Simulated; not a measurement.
Si3N4 with Al replacing Si, one structure, two calculations

Cell: a supercell of Si3N4 (space group P6_3) built from a structure deposited in the COD, with the ions relaxed around the defect (PBE).

```
Al Si N
1.0
     7.59500    0.00000    0.00000
    -3.79750    6.57746    0.00000
     0.00000    0.00000    8.70690
Al Si N
1 17 24
Direct
  0.76296 0.17056 0.10860
  0.76834 0.17096 0.44258
  0.76828 0.17106 0.77463
  0.59373 0.76836 0.27734
  0.59509 0.76621 0.60852
  0.59371 0.76843 0.93974
  0.82364 0.59595 0.10857
  0.82674 0.59174 0.44160
  0.82672 0.59181 0.77557
  0.23408 0.82718 0.27508
  0.23327 0.82674 0.60851
  0.23401 0.82718 0.94193
  0.40677 0.23612 0.10851
  0.40778 0.23340 0.44187
  0.40772 0.23337 0.77520
  0.17326 0.40622 0.27396
  0.17428 0.40703 0.60850
  0.17322 0.40623 0.94307
  0.03835 0.33492 0.10853
  0.03050 0.33207 0.44246
  0.03045 0.33217 0.77457
  0.69528 0.02301 0.28528
  0.70375 0.02810 0.60861
  0.69511 0.02306 0.93191
  0.67179 0.70677 0.10853
  0.66689 0.69245 0.44284
  0.66691 0.69255 0.77423
  0.97112 0.67364 0.27523
  0.97133 0.67029 0.60858
  0.97114 0.67357 0.94191
  0.30144 0.97212 0.10849
  0.29925 0.97092 0.44246
  0.29939 0.97094 0.77455
  0.32790 0.29876 0.27698
  0.32968 0.29987 0.60854
  0.32785 0.29877 0.94006
  0.33301 0.66667 0.93979
  0.33305 0.66668 0.27723
  0.33474 0.66773 0.60843
  0.66190 0.34289 0.10861
  0.66781 0.33172 0.44370
  0.66777 0.33180 0.77352
```

Atoms are numbered from 1 in the order listed; like atoms form one site, named after its first atom.

First run. Level of theory: DFT, PBE, plane waves and PAW, scalar-relativistic, 420 eV cutoff, Γ-centred 3×3×2 k-points, Fermi–Dirac smearing 0.01 eV, cell charge -1.

```
site  atom  V_zz (10²¹ V/m²)     η
  Al     1              0.92  0.13
 Si4     4             -1.06  0.68
 Si5     5              0.64  0.38
Si16    16             -1.86  0.95
 N19    19             -3.65  0.87
 N22    22             -3.17  0.82
 N23    23             -4.32  0.24
 N24    24             -3.17  0.82
 N25    25             -4.90  0.19
 N37    37             -4.75  0.15
 N38    38             -4.76  0.14
 N39    39             -4.94  0.03
 N41    41             -4.84  0.07
 N42    42             -4.83  0.07
```

Second run. The same atoms and settings, except that the functional is r2SCAN and the cutoff is 500 eV.

Task: What does the second run give?

Result: 

| site | atom | V_zz | η | change of V_zz |
| --- | --- | --- | --- | --- |
| Al | 1 | 0.91 | 0.12 | -0.01 |
| Si4 | 4 | -1.04 | 0.70 | +0.02 |
| Si5 | 5 | 0.64 | 0.34 | 0.00 |
| Si16 | 16 | -1.89 | 0.92 | -0.03 |
| N19 | 19 | -3.58 | 0.91 | +0.07 |
| N22 | 22 | -3.10 | 0.86 | +0.07 |
| N23 | 23 | -4.28 | 0.24 | +0.04 |
| N24 | 24 | -3.10 | 0.86 | +0.07 |
| N25 | 25 | -4.89 | 0.20 | +0.01 |
| N37 | 37 | -4.82 | 0.15 | -0.07 |
| N38 | 38 | -4.82 | 0.15 | -0.06 |
| N39 | 39 | -5.02 | 0.03 | -0.08 |
| N41 | 41 | -4.91 | 0.08 | -0.07 |
| N42 | 42 | -4.91 | 0.08 | -0.08 |

The largest change of V_zz is on N39, from -4.94 to -5.02. In per cent, |V_zz| changes by -1 on Al, -2 to +1 on Si, -2 to +2 on N (all sites that start above 0.5). The table leaves out 28 of the 42 sites, with |V_zz| up to 5.03; their tensors move by 0.06 at most along any direction. The statements above cover all sites.

The defect repeats with the cell of 42 atoms, so it feels its images: sites between two images don't show the values beside a lone defect, and zeros or small values of η there can come from the images' arrangement. N and Si carry a gradient in the pure host already, so the values there aren't the defect's effect alone. A uniform background compensates the cell's charge.
For the first run: The cell keeps the host's lattice, where the PBE pressure is 7 GPa (in a charged cell this depends on the convention for the mean potential).
For the second run: With these PAW files V_zz is typically within 2 to 3 % of all-electron values, but misses above 10 % occur on Al.

Cost: of two timed runs behind this (inputs of 42 atoms), the shorter took 3.8 min of wall time and the longer 12 min, on one thread of Arm Neoverse V2. Launch command: `dft run input.yaml --threads 1 --pin off --max-ram 3072MiB --backend cpu --events-out ev --progress --plain --runs-dir out`. The machines were shared, and the program was a development build.
